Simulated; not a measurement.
## Density of states of TaS2

```xyz
6
Lattice="3.3140 0.0000 0.0000 -1.6570 2.8700 0.0000 0.0000 0.0000 12.0970" Properties=species:S:1:pos:R:3 pbc="T T T"
Ta    0.0000    0.0000    3.0242
Ta    0.0000    0.0000    9.0727
S     0.0000    1.9133    1.4662
S     1.6570    0.9567    7.5147
S     0.0000    1.9133    4.5823
S     1.6570    0.9567   10.6308
```

The cell is COD entry 9007815, as deposited and not checked against the literature; nothing was relaxed.

No spin–orbit coupling, which matters for the heavy atoms here.

These are results of DFT, PBEsol, all-electron LAPW, scalar-relativistic, not measurements.

Sampling and basis: a Γ-centred 7×7×2 k mesh, Fermi–Dirac smearing of 0.01 eV, basis error target 0.5 meV/atom, no spin polarisation; the mesh is coarse along some axis.

Problem. Which of the resolved shells contributes most within 0.3 eV of the Fermi level?

Solution. Ta 5d, with 70 % of all states there; S 3p follows with 24 %.

Problem. Where is the centre of the filled Ta 5d states between -14 eV and the top of the filled states?

Solution. -3.61 eV from the Fermi level.

Problem. Tabulate the density of states.

Solution. States per eV and cell, averaged over 0.4 eV, from -5.8 to 4.0 eV, with energies (bin centres) from the Fermi level; empty bins are left out. The partial columns, the largest 4 alone, are projections on Löwdin-orthogonalised atomic shells (those that the program's projection atoms carry: the occupied ones and, for some elements, an empty d or f shell; other empty shells have no column), summed over atoms of an element. Weights on diffuse s and p shells depend on that basis and aren't pure angular character.
| E (eV) | total | S 3p | Ta 5d | S 3s | Ta 6s |
| --- | --- | --- | --- | --- | --- |
| -5.7 | 1.86 | 1.19 | 0.38 | 0.08 | 0.17 |
| -5.3 | 5.19 | 3.27 | 1.26 | 0.17 | 0.39 |
| -4.9 | 3.92 | 2.41 | 1.14 | 0.12 | 0.19 |
| -4.5 | 4.03 | 2.79 | 0.94 | 0.15 | 0.09 |
| -4.1 | 3.79 | 2.44 | 0.80 | 0.25 | 0.22 |
| -3.7 | 6.53 | 4.17 | 1.63 | 0.42 | 0.18 |
| -3.3 | 3.41 | 2.30 | 0.87 | 0.12 | 0.06 |
| -2.9 | 6.32 | 4.33 | 1.78 | 0.09 | 0.02 |
| -2.5 | 5.24 | 3.55 | 1.52 | 0.06 | 0.02 |
| -2.1 | 5.27 | 3.85 | 1.19 | 0.05 | 0.03 |
| -1.7 | 6.30 | 4.69 | 1.37 | 0.10 | 0.01 |
| -1.3 | 5.09 | 4.24 | 0.64 | 0.10 | 0.00 |
| -0.9 | 2.24 | 1.95 | 0.20 | 0.06 | 0.00 |
| -0.5 | 0.97 | 0.68 | 0.24 | 0.02 | 0.01 |
| -0.1 | 5.51 | 1.33 | 3.81 | 0.07 | 0.09 |
| 0.3 | 3.09 | 0.69 | 2.24 | 0.04 | 0.03 |
| 0.7 | 0.77 | 0.21 | 0.52 | 0.02 | 0.00 |
| 1.1 | 0.34 | 0.10 | 0.21 | 0.01 | 0.00 |
| 1.5 | 0.05 | 0.02 | 0.03 | 0.00 | 0.00 |
| 2.7 | 1.39 | 0.36 | 0.89 | 0.02 | 0.03 |
| 3.1 | 7.58 | 2.14 | 4.77 | 0.13 | 0.13 |
| 3.5 | 7.02 | 1.67 | 4.74 | 0.13 | 0.13 |
| 3.9 | 6.82 | 1.63 | 4.36 | 0.19 | 0.16 |

Run time: the run behind this (6 atoms in its input) took 98 s of wall time on 2 threads of Arm Neoverse V2, with a peak memory of 0.67 GiB. The command was `dft run input.yaml --threads 2 --pin off --max-ram 8192MiB --backend cpu --events-out ev --progress --plain --runs-dir out`. The host was shared, and the program was a development build.
